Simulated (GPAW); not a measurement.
# HfB2 (P6/mmm) in GPAW: notebook

One crystal, HfB2, is run at these levels: PBEsol+D3, PBEsol+D3(BJ), PBEsol+D3(BJ)+ATM, PBEsol+D4; tasks: relaxation of cell and atoms.

Program: GPAW 26.7.0. These are calculated values, not measurements. Logs are shortened: lines on timing, memory, paths and dates and some standing lists are left out, and cuts for length are marked. The log counts tension as positive stress, the text compression.

### 1 The structure

Symmetry: P6/mmm, No. 191, hexagonal system. Conventional cell: a = 3.140 Å, b = 3.140 Å, c = 3.480 Å, α = 90.00°, β = 90.00°, γ = 120.00°. Hf (site symmetry 6/mmm) is surrounded by 12 B at 2.51 Å. Around B (site symmetry -6m2) lie 3 B at 1.81 Å.

### 2 Relaxation of cell and atoms, PBEsol+D3

File run.py:

```python
from ase import Atoms
from ase.calculators.mixing import SumCalculator
from ase.filters import FrechetCellFilter
from ase.io import write
from ase.optimize import BFGS
from dftd3.ase import DFTD3
from gpaw import GPAW, PW, setup_paths

setup_paths.insert(0, '.')

atoms = Atoms(['Hf', 'B', 'B'],
              cell=[[3.14, 0.0, 0.0],
                    [-1.57, 2.7193197679, 0.0],
                    [0.0, 0.0, 3.48]],
              scaled_positions=[[0.0, 0.0, 0.0],
                                [0.6666666667, 0.3333333333, 0.5],
                                [0.3333333333, 0.6666666667, 0.5]],
              pbc=True)

calc = GPAW(mode=PW(800),
            xc='PBEsol',
            kpts={'size': (7, 7, 6), 'gamma': True},
            occupations={'name': 'fermi-dirac', 'width': 0.05},
            nbands=20,
            convergence={'density': 1e-05, 'forces': 0.0001},
            maxiter=150,
            txt='gpaw.txt')
atoms.calc = SumCalculator([calc, DFTD3(method='pbesol', damping='d3zero')])
opt = BFGS(FrechetCellFilter(atoms), trajectory='relax.traj', logfile='-')
done = opt.run(fmax=0.02, steps=60)
calc.write('gs.gpw')
write('result.traj', atoms)
print('Converged:', done)
print('Cell:', atoms.cell.cellpar().round(4))
print('Volume:', round(atoms.get_volume(), 4))
print(atoms.get_scaled_positions().round(5))
```

Potentials or basis: PAW data sets generated in the run's folder for this functional, pw.

The run is started by

```console
$ gpaw-setup -f PBEsol B Hf
$ OMP_NUM_THREADS=1 python run.py
```

gpaw.txt:

```text
__  _  _
 | _ |_)|_||  |
 |__||  | ||/\| - 26.7.0

Input parameters:
  mode=PW(ecut=800.0),
  convergence={'density': 1e-05, 'forces': 0.0001},
  kpts=MonkhorstPack(size=(7, 7, 6), gamma=True),
  maxiter=150,
  nbands=20,
  occupations=Occupations(name='fermi-dirac', width=0.05),
  xc=XC(name='PBEsol')

Diagonalizing LCAO Hamiltonian
Converting LCAO to pw mode

         B  B

       Hf

Atoms  # Å, Bohr magnetons
|   | symbol |         x |        y |        z |    initial magnetic moments |
|---|--------|-----------|----------|----------|-----------------------------|
| 0 |     Hf |  0.000000 | 0.000000 | 0.000000 | ( 0.0000,  0.0000,  0.0000) |
| 1 |      B |  1.570000 | 0.906440 | 1.740000 | ( 0.0000,  0.0000,  0.0000) |
| 2 |      B | -0.000000 | 1.812880 | 1.740000 | ( 0.0000,  0.0000,  0.0000) |

Unit cell  # Å
| periodic |         x |        y |        z |  lengths |     angles |
|----------|-----------|----------|----------|----------|------------|
|      yes |  3.140000 | 0.000000 | 0.000000 | 3.140000 |  90.000000 |
|      yes | -1.570000 | 2.719320 | 0.000000 | 3.140000 |  90.000000 |
|      yes |  0.000000 | 0.000000 | 3.480000 | 3.480000 | 120.000000 |

Number of symmetries: 24
Symmetry operations  # r_c * U_cc + t_c -> r_c
|    | kind |            matrix            |
|----|------|------------------------------|
|  0 |  σ   |  1, 1, 0,  0,-1, 0,  0, 0, 1 |
|  1 |  C2  |  1, 1, 0,  0,-1, 0,  0, 0,-1 |
|  2 |  C6  |  1, 1, 0, -1, 0, 0,  0, 0, 1 |
|  3 |  S6  |  1, 1, 0, -1, 0, 0,  0, 0,-1 |
|  4 |  E   |  1, 0, 0,  0, 1, 0,  0, 0, 1 |
|  5 |  σ   |  1, 0, 0,  0, 1, 0,  0, 0,-1 |
|  6 |  σ   |  1, 0, 0, -1,-1, 0,  0, 0, 1 |
|  7 |  C2  |  1, 0, 0, -1,-1, 0,  0, 0,-1 |
|  8 |  σ   |  0, 1, 0,  1, 0, 0,  0, 0, 1 |
|  9 |  C2  |  0, 1, 0,  1, 0, 0,  0, 0,-1 |
| 10 |  C3  |  0, 1, 0, -1,-1, 0,  0, 0, 1 |
| 11 |  S3  |  0, 1, 0, -1,-1, 0,  0, 0,-1 |
| 12 |  C6  |  0,-1, 0,  1, 1, 0,  0, 0, 1 |
| 13 |  S6  |  0,-1, 0,  1, 1, 0,  0, 0,-1 |
| 14 |  σ   |  0,-1, 0, -1, 0, 0,  0, 0, 1 |
| 15 |  C2  |  0,-1, 0, -1, 0, 0,  0, 0,-1 |
| 16 |  σ   | -1, 0, 0,  1, 1, 0,  0, 0, 1 |
| 17 |  C2  | -1, 0, 0,  1, 1, 0,  0, 0,-1 |
| 18 |  C2  | -1, 0, 0,  0,-1, 0,  0, 0, 1 |
| 19 |  i   | -1, 0, 0,  0,-1, 0,  0, 0,-1 |
| 20 |  C3  | -1,-1, 0,  1, 0, 0,  0, 0, 1 |
| 21 |  S3  | -1,-1, 0,  1, 0, 0,  0, 0,-1 |
| 22 |  σ   | -1,-1, 0,  0, 1, 0,  0, 0, 1 |
| 23 |  C2  | -1,-1, 0,  0, 1, 0,  0, 0,-1 |
[... 165 lines left out ...]
Fermi level: 12.346
Eigenvalues  # (at kpt = [0.000, 0.000, 0.000])
| band index |      eig [eV] | occ [0-2] |
|------------|---------------|-----------|
|          0 |       -48.989 |     2.000 |
|          1 |       -18.083 |     2.000 |
|          2 |       -17.582 |     2.000 |
|          3 |       -17.582 |     2.000 |
|          4 |        -1.168 |     2.000 |
|          5 |         9.510 |     2.000 |
[... 9 lines left out ...]
|         15 |        17.645 |     0.000 |
|         16 |        20.369 |     0.000 |
|        ... |               |           |
|         19 |        33.496 |     0.000 |

No gap
No difference between direct/indirect transitions

Stress tensor  # eV/Ang^3
|        x |        y |        z |
|----------|----------|----------|
| 0.019114 | 0.000000 | 0.000000 |
| 0.000000 | 0.019114 | 0.000000 |
| 0.000000 | 0.000000 | 0.026657 |

Forces  # eV/Ang
|        x |        y |       z |
|----------|----------|---------|
|  0.00000 | -0.00000 | 0.00000 |  # Hf   0
| -0.00000 |  0.00000 | 0.00000 |  # B    1
|  0.00000 | -0.00000 | 0.00000 |  # B    2

Interpolating wave functions to new cell

         B  B

       Hf

Atoms  # Å, Bohr magnetons
|   | symbol |         x |        y |        z |    initial magnetic moments |
|---|--------|-----------|----------|----------|-----------------------------|
| 0 |     Hf | -0.000000 | 0.000000 | 0.000000 | ( 0.0000,  0.0000,  0.0000) |
| 1 |      B |  1.567033 | 0.904727 | 1.736399 | ( 0.0000,  0.0000,  0.0000) |
| 2 |      B | -0.000000 | 1.809453 | 1.736399 | ( 0.0000,  0.0000,  0.0000) |

[... 32 lines left out ...]
| 21 |  S3  | -1,-1, 0,  1, 0, 0,  0, 0,-1 |
| 22 |  σ   | -1,-1, 0,  0, 1, 0,  0, 0, 1 |
| 23 |  C2  | -1,-1, 0,  0, 1, 0,  0, 0,-1 |
[... 163 lines left out ...]
Fermi level: 12.420
Eigenvalues  # (at kpt = [0.000, 0.000, 0.000])
| band index |      eig [eV] | occ [0-2] |
|------------|---------------|-----------|
|          0 |       -48.890 |     2.000 |
|          1 |       -17.989 |     2.000 |
|          2 |       -17.481 |     2.000 |
|          3 |       -17.481 |     2.000 |
|          4 |        -1.126 |     2.000 |
|          5 |         9.571 |     2.000 |
[... 9 lines left out ...]
|         15 |        17.762 |     0.000 |
|         16 |        20.484 |     0.000 |
|        ... |               |           |
|         19 |        33.680 |     0.000 |

No gap
No difference between direct/indirect transitions

Stress tensor  # eV/Ang^3
|         x |         y |        z |
|-----------|-----------|----------|
|  0.009577 | -0.000000 | 0.000000 |
| -0.000000 |  0.009577 | 0.000000 |
|  0.000000 |  0.000000 | 0.017865 |

Forces  # eV/Ang
|        x |        y |       z |
|----------|----------|---------|
|  0.00000 |  0.00000 | 0.00000 |  # Hf   0
|  0.00000 | -0.00000 | 0.00000 |  # B    1
| -0.00000 |  0.00000 | 0.00000 |  # B    2

Interpolating wave functions to new cell

         B  B

       Hf

Atoms  # Å, Bohr magnetons
|   | symbol |         x |         y |         z |    initial magnetic moments |
|---|--------|-----------|-----------|-----------|-----------------------------|
| 0 |     Hf | -0.000000 | -0.000000 | -0.000000 | ( 0.0000,  0.0000,  0.0000) |
| 1 |      B |  1.557032 |  0.898953 |  1.723741 | ( 0.0000,  0.0000,  0.0000) |
| 2 |      B | -0.000000 |  1.797906 |  1.723741 | ( 0.0000,  0.0000,  0.0000) |

Unit cell  # Å
| periodic |         x |         y |         z |  lengths |     angles |
|----------|-----------|-----------|-----------|----------|------------|
|      yes |  3.114064 |  0.000000 | -0.000000 | 3.114064 |  90.000000 |
|      yes | -1.557032 |  2.696858 | -0.000000 | 3.114064 |  90.000000 |
|      yes | -0.000000 | -0.000000 |  3.447481 | 3.447481 | 120.000000 |
[... 398 lines left out ...]
occupation numbers:
  Fermi-Dirac:
    width: 0.0500  # eV

poisson solver:
  ecut: 6400.0  # eV

xc functional:
  name: PBEsol with 2 nearest neighbor stencil

convergence criteria:
- Maximum integral of absolute [dens]ity change: 1e-05 electrons / valence electron
- Maximum change in the atomic [forces] across last 2 cycles: 0.0001 eV/Ang OR
Maximum error relative to the maximum force is below inf
- Maximum [total energy] change in last 3 cyles: 0.0005 eV / valence electron
- Maximum integral of absolute [eigenst]ate change: 4e-08 eV^2 / valence electron
maximum number of iterations: 150

SCF iterations
|iter     | |      energy | eigst |  dens |force |
|---------|-|-------------|-------|-------|------|
|iter:   1| |  -25.497443 | -4.33 |       |      |
|iter:   2| |  -25.497442 | -7.42c| -3.75 |      |
|iter:   3| |  -25.497438c| -6.79 | -3.78 |      |
|iter:   4| |  -25.497438c| -8.23c| -4.45 |      |
|iter:   5| |  -25.497438c| -7.97c| -4.87 |      |
|iter:   6| |  -25.497438c| -8.78c| -5.41c|      |
|iter:   7| |  -25.497438c| -9.68c| -6.37c|-16.05c|

Converged in 7 steps
Energy contributions relative to reference atoms: (reference = -411094.090009)

Energy contributions:
  Kinetic:          29.881054
  Coulomb:         -26.298240
  Zero:             -0.442000
  External:          0.000000
  Xc:              -28.636916
  Entropy:          -0.002671
  Spinorbit:         0.000000
  ----------------------------
  Free energy:     -25.498774
  Extrapolated:    -25.497438

dipole moment: (-5.634378, -9.759028, -12.472298)  # |e|*Ang

Fermi level: 12.675
Eigenvalues  # (at kpt = [0.000, 0.000, 0.000])
| band index |      eig [eV] | occ [0-2] |
|------------|---------------|-----------|
|          0 |       -48.552 |     2.000 |
|          1 |       -17.673 |     2.000 |
|          2 |       -17.140 |     2.000 |
|          3 |       -17.140 |     2.000 |
|          4 |        -0.981 |     2.000 |
|          5 |         9.781 |     2.000 |
[... 501 lines left out ...]
|          5 |         9.786 |     2.000 |
[... 9 lines left out ...]
|         15 |        18.113 |     0.000 |
|         16 |        20.850 |     0.000 |
|        ... |               |           |
|         19 |        34.341 |     0.000 |

No gap
No difference between direct/indirect transitions

Stress tensor  # eV/Ang^3
|         x |         y |         z |
|-----------|-----------|-----------|
| -0.021172 |  0.000000 |  0.000000 |
|  0.000000 | -0.021172 |  0.000000 |
|  0.000000 |  0.000000 | -0.016100 |

Forces  # eV/Ang
|        x |        y |       z |
|----------|----------|---------|
| -0.00000 |  0.00000 | 0.00000 |  # Hf   0
|  0.00000 | -0.00000 | 0.00000 |  # B    1
| -0.00000 |  0.00000 | 0.00000 |  # B    2

# Writing to gs.gpw (mode='')
```

Run time: 91 s. Hardware: 1 thread of Arm Neoverse V1, shared host; peak memory 0.24 GiB.

Results:

```
Free energy                            : -26.1351 eV
Relaxed volume                         : 9.66 Å³/atom
Relaxed cell                           : a = 3.117 Å, b = 3.117 Å, c = 3.444 Å, α = 90.00°, β = 90.00°, γ = 120.00°
Space group after relaxing (to 0.05 Å) : P6/mmm (No. 191)
Energy gained by relaxing              : 5.1 meV/atom
Ionic steps                            : 6
Pressure after relaxing                : -0.1 GPa
Band gap on the k mesh                 : none (metal or under the smearing width)
Dispersion energy per atom             : -0.212 eV
```

The path:
| step | energy change (eV) | largest force (eV/Å) | pressure (GPa) | volume (Å³) |
| --- | --- | --- | --- | --- |
| 1 | 0.0000 | 0.0000 | -6.63 | 29.71 |
| 2 | -0.0062 | 0.0000 | -5.16 | 29.54 |
| 3 | -0.0150 | 0.0000 | 0.15 | 28.95 |
| 4 | -0.0150 | 0.0000 | 0.02 | 28.97 |
| 5 | -0.0151 | 0.0000 | -0.15 | 28.98 |
| 6 | -0.0152 | 0.0000 | -0.12 | 28.98 |

Final structure:
```
Hf B
1.0
     3.11714    0.00000    0.00000
    -1.55857    2.69952    0.00000
     0.00000    0.00000    3.44363
Hf B
1 2
Cartesian
  0.0000 0.0000 0.0000
  1.5586 0.8998 1.7218
  0.0000 1.7997 1.7218
```

Levels at points of the mesh, in eV from the Fermi level:
| k point | band 6 | band 7 | band 8 | band 9 | band 10 | band 11 | band 12 | band 13 |
| --- | --- | --- | --- | --- | --- | --- | --- | --- |
| (0.00, 0.00, 0.00) | -2.89 | -2.78 | -2.78 | -2.52 | 4.29 | 4.29 | 5.00 | 5.00 |
| (0.00, 0.00, 0.50) | -8.25 | -0.99 | -0.99 | 0.46 | 0.46 | 1.18 | 1.18 | 2.51 |

Caveat: the real-space grid changes only in steps as the cell moves; pairwise dispersion overbinds metals, which lowers pressure and volume. Spin-orbit coupling is left out, which matters for the levels of Hf.

### 3 Relaxation of cell and atoms, PBEsol+D3(BJ)

Changes to run.py since step 2:

```diff
@@ -27,3 +27,3 @@
             txt='gpaw.txt')
-atoms.calc = SumCalculator([calc, DFTD3(method='pbesol', damping='d3zero')])
+atoms.calc = SumCalculator([calc, DFTD3(method='pbesol', damping='d3bj')])
 opt = BFGS(FrechetCellFilter(atoms), trajectory='relax.traj', logfile='-')
```

Potentials or basis: PAW data sets generated in the run's folder for this functional, pw.

The run is started by

```console
$ gpaw-setup -f PBEsol B Hf
$ OMP_NUM_THREADS=1 python run.py
```

It took 1.7 min on 1 thread of Arm Neoverse V1, shared host; peak memory 0.24 GiB.

It converged, with:

- Free energy: -26.5659 eV
- Relaxed volume: 9.56 Å³/atom
- Relaxed cell: a = 3.110 Å, b = 3.110 Å, c = 3.424 Å, α = 90.00°, β = 90.00°, γ = 120.00°
- Space group after relaxing (to 0.05 Å): P6/mmm (No. 191)
- Energy gained by relaxing: 10.1 meV/atom
- Ionic steps: 7
- Pressure after relaxing: -0.1 GPa
- Band gap on the k mesh: none (metal or under the smearing width)
- Dispersion energy per atom: -0.359 eV

Step by step:
| step | energy change (eV) | largest force (eV/Å) | pressure (GPa) | volume (Å³) |
| --- | --- | --- | --- | --- |
| 1 | 0.0000 | 0.0000 | -9.15 | 29.71 |
| 2 | -0.0120 | 0.0000 | -7.18 | 29.48 |
| 3 | -0.0297 | 0.0000 | 0.33 | 28.64 |
| 4 | -0.0298 | 0.0000 | 0.06 | 28.67 |
| 5 | -0.0301 | 0.0000 | -0.25 | 28.70 |
| 6 | -0.0302 | 0.0000 | -0.24 | 28.69 |
| 7 | -0.0302 | 0.0000 | -0.08 | 28.68 |

Final structure:
```yaml
crystal:
  lattice:
    - [3.10991, 0.00000, 0.00000]
    - [-1.55495, 2.69326, 0.00000]
    - [0.00000, 0.00000, 3.42364]
  atoms:
    - { symbol: Hf, position: [0.00000, 0.00000, 0.00000] }
    - { symbol: B, position: [0.66667, 0.33333, 0.50000] }
    - { symbol: B, position: [0.33333, 0.66667, 0.50000] }
```

Levels at points of the mesh, in eV from the Fermi level:
```csv
k point,band 5,band 6,band 7,band 8,band 9,band 10,band 11,band 12,band 13,band 14
"(0.00, 0.00, 0.00)",-13.72,-2.91,-2.83,-2.83,-2.49,4.34,4.34,5.08,5.08,5.31
"(0.00, 0.00, 0.50)",-11.13,-8.29,-1.01,-1.01,0.42,0.42,1.18,1.18,2.60,5.40
```

Caveat: the real-space grid changes only in steps as the cell moves; pairwise dispersion overbinds metals, which lowers pressure and volume. The run has no spin-orbit coupling, so splittings on Hf are missing.

### 4 Relaxation of cell and atoms, PBEsol+D3(BJ)+ATM

Changes to run.py since step 3:

```diff
@@ -27,3 +27,3 @@
             txt='gpaw.txt')
-atoms.calc = SumCalculator([calc, DFTD3(method='pbesol', damping='d3bj')])
+atoms.calc = SumCalculator([calc, DFTD3(damping='d3bj', params_tweaks=dict(method='pbesol', atm=True))])
 opt = BFGS(FrechetCellFilter(atoms), trajectory='relax.traj', logfile='-')
```

The run is started by

```console
$ gpaw-setup -f PBEsol B Hf
$ OMP_NUM_THREADS=1 python run.py
```

Wall time 99 s (1 thread of Arm Neoverse V1, shared host); peak memory 0.24 GiB.

Results (log left out):

```yaml
Free_energy: -26.4667 eV
Relaxed_volume: 9.60 Å³/atom
Relaxed_cell: a = 3.114 Å, b = 3.114 Å, c = 3.430 Å, α = 90.00°, β = 90.00°, γ = 120.00°
Space_group_after_relaxing_to_0.05_Å: P6/mmm (No. 191)
Energy_gained_by_relaxing: 8.0 meV/atom
Ionic_steps: 6
Pressure_after_relaxing: -0.2 GPa
Band_gap_on_the_k_mesh: none (metal or under the smearing width)
Dispersion_energy_per_atom: -0.324 eV
```

Stress tensor (GPa, compression positive):
```
-0.14  0.00  0.00
 0.00 -0.14  0.00
 0.00  0.00 -0.30
```

Step by step:
```tsv
step	energy change (eV)	largest force (eV/Å)	pressure (GPa)	volume (Å³)
1	0.0000	0.0000	-8.16	29.71
2	-0.0095	0.0000	-6.38	29.50
3	-0.0234	0.0000	0.28	28.76
4	-0.0235	0.0000	0.07	28.78
5	-0.0238	0.0000	-0.24	28.81
6	-0.0239	0.0000	-0.19	28.80
```

Final structure:
```cif
data_structure
_symmetry_space_group_name_H-M 'P 1'
_symmetry_Int_Tables_number 1
_cell_length_a 3.1137
_cell_length_b 3.1137
_cell_length_c 3.4304
_cell_angle_alpha 90.000
_cell_angle_beta 90.000
_cell_angle_gamma 120.000
_cell_volume 28.80
loop_
_atom_site_label
_atom_site_type_symbol
_atom_site_fract_x
_atom_site_fract_y
_atom_site_fract_z
_atom_site_occupancy
Hf1 Hf 0.00000 0.00000 0.00000 1
B1 B 0.66667 0.33333 0.50000 1
B2 B 0.33333 0.66667 0.50000 1
```

Levels at points of the mesh, in eV from the Fermi level:
```
           k point  band 6  band 7  band 8  band 9  band 10  band 11  band 12  band 13
(0.00, 0.00, 0.00)   -2.90   -2.82   -2.82   -2.50     4.32     4.32     5.05     5.05
(0.00, 0.00, 0.50)   -8.28   -1.00   -1.00    0.43     0.43     1.18     1.18     2.58
```

Caveat: the real-space grid changes only in steps as the cell moves; pairwise dispersion overbinds metals, which lowers pressure and volume. Spin-orbit coupling is left out, which matters for the levels of Hf.

### 5 Relaxation of cell and atoms, PBEsol+D4

Changes to run.py since step 4:

```diff
@@ -5,3 +5,3 @@
 from ase.optimize import BFGS
-from dftd3.ase import DFTD3
+from dftd4.ase import DFTD4
 from gpaw import GPAW, PW, setup_paths
@@ -27,3 +27,3 @@
             txt='gpaw.txt')
-atoms.calc = SumCalculator([calc, DFTD3(damping='d3bj', params_tweaks=dict(method='pbesol', atm=True))])
+atoms.calc = SumCalculator([calc, DFTD4(method='pbesol')])
 opt = BFGS(FrechetCellFilter(atoms), trajectory='relax.traj', logfile='-')
```

The run is started by

```console
$ gpaw-setup -f PBEsol B Hf
$ OMP_NUM_THREADS=1 python run.py
```

It took 3 min on 1 thread of Arm Neoverse V1, shared host; peak memory 0.3 GiB.

Results (log left out):

| Quantity | Value |
| --- | --- |
| Free energy | -26.0498 eV |
| Relaxed volume | 9.65 Å³/atom |
| Relaxed cell | a = 3.121 Å, b = 3.121 Å, c = 3.431 Å, α = 90.00°, β = 90.00°, γ = 120.00° |
| Space group after relaxing (to 0.05 Å) | P6/mmm (No. 191) |
| Energy gained by relaxing | 5.7 meV/atom |
| Ionic steps | 6 |
| Pressure after relaxing | -0.1 GPa |
| Band gap on the k mesh | none (metal or under the smearing width) |
| Dispersion energy per atom | -0.184 eV |

Step by step:
| step | energy change (eV) | largest force (eV/Å) | pressure (GPa) | volume (Å³) |
| --- | --- | --- | --- | --- |
| 1 | 0.0000 | 0.0000 | -6.72 | 29.71 |
| 2 | -0.0066 | 0.0000 | -5.27 | 29.54 |
| 3 | -0.0165 | 0.0000 | 0.29 | 28.91 |
| 4 | -0.0166 | 0.0000 | 0.15 | 28.93 |
| 5 | -0.0171 | 0.0000 | -0.18 | 28.95 |
| 6 | -0.0171 | 0.0000 | -0.07 | 28.94 |

Final structure:
```yaml
crystal:
  lattice:
    - [3.12102, 0.00000, 0.00000]
    - [-1.56051, 2.70288, 0.00000]
    - [0.00000, 0.00000, 3.43056]
  atoms:
    - { symbol: Hf, position: [0.00000, 0.00000, 0.00000] }
    - { symbol: B, position: [0.66667, 0.33333, 0.50000] }
    - { symbol: B, position: [0.33333, 0.66667, 0.50000] }
```

Levels at points of the mesh, in eV from the Fermi level:
```
           k point  band 6  band 7  band 8  band 9  band 10  band 11  band 12  band 13
(0.00, 0.00, 0.00)   -2.88   -2.83   -2.83   -2.49     4.29     4.29     5.04     5.04
(0.00, 0.00, 0.50)   -8.26   -1.02   -1.02    0.39     0.39     1.17     1.17     2.60
```

Caveat: the real-space grid changes only in steps as the cell moves; pairwise dispersion overbinds metals, which lowers pressure and volume.

### 6 Summary

```csv
level,gap on the mesh (eV),pressure (GPa),relaxed volume (Å³/atom)
PBEsol+D3,none,-0.1,9.66
PBEsol+D3(BJ),none,-0.1,9.56
PBEsol+D3(BJ)+ATM,none,-0.2,9.60
PBEsol+D4,none,-0.1,9.65
```

Alike in all rows: task relaxation of cell and atoms; potentials or basis PAW data sets generated in the run's folder for this functional, pw; no spin polarisation; cell relaxed; k mesh 7 × 7 × 6; cutoff (eV) 800; smearing fermi-dirac 0.05 eV.

Caveats: the real-space grid changes only in steps as the cell moves; pairwise dispersion overbinds metals, which lowers pressure and volume.

Absolute energies hang on the potentials; compare differences alone.
